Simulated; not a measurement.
Input of a run:

input.yaml

```yaml
crystal:
  lattice:
    - [0.0, 2.675, 2.855]
    - [2.515, 0.0, 2.855]
    - [2.515, 2.675, 0.0]
  atoms:
    - { symbol: Cl, position: [0.5, 0.5, 0.5] }
    - { symbol: H, position: [0.0, 0.0, 0.0] }
hamiltonian:
  xc: r2scan
  pseudopotentials: { kind: paw }
kpoints:
  mp_grid: { grid: [9, 9, 9] }
scf:
  occupations: { method: fermi_dirac, width: 0.05 }
output:
  forces: true
  stress: true
  eigenvalues: true
relax:
  f_tol: 0.01
  max_steps: 40
  cell: { stress_tol: 0.05, p_target: 30.0 }
```

Potentials or basis: built-in PAW.

Run with:

```sh
$ dft run input.yaml --threads 2 --pin off --max-ram 5632MiB --backend cpu --events-out ev --progress --plain --runs-dir out
```

(1) What does it give for the band gap on the k mesh?

(2) Predict the relaxed cell.

(3) Estimate the relaxed volume.

(4) Estimate the space group after relaxing (to 0.05 Å).

## Answers

(1) none (metal or under the smearing width).

(2) a = 3.648 Å, b = 2.974 Å, c = 2.974 Å, α = 75.66°, β = 52.17°, γ = 52.17°.

(3) 9.85 Å³/atom.

(4) I4/mmm (No. 139).

Caveat: the volume moved by over 15 %; the PAW data sets come from PBE, with cores solved anew for the run's functional, which leaves a small shift of forces and pressure.

Run time: the r2SCAN cell relaxation behind this (2 atoms in its input) needed 49 s of wall time on 2 threads of Arm Neoverse V1, with a peak memory of 0.45 GiB. The host was shared, so the time is rough. The program was a development build.
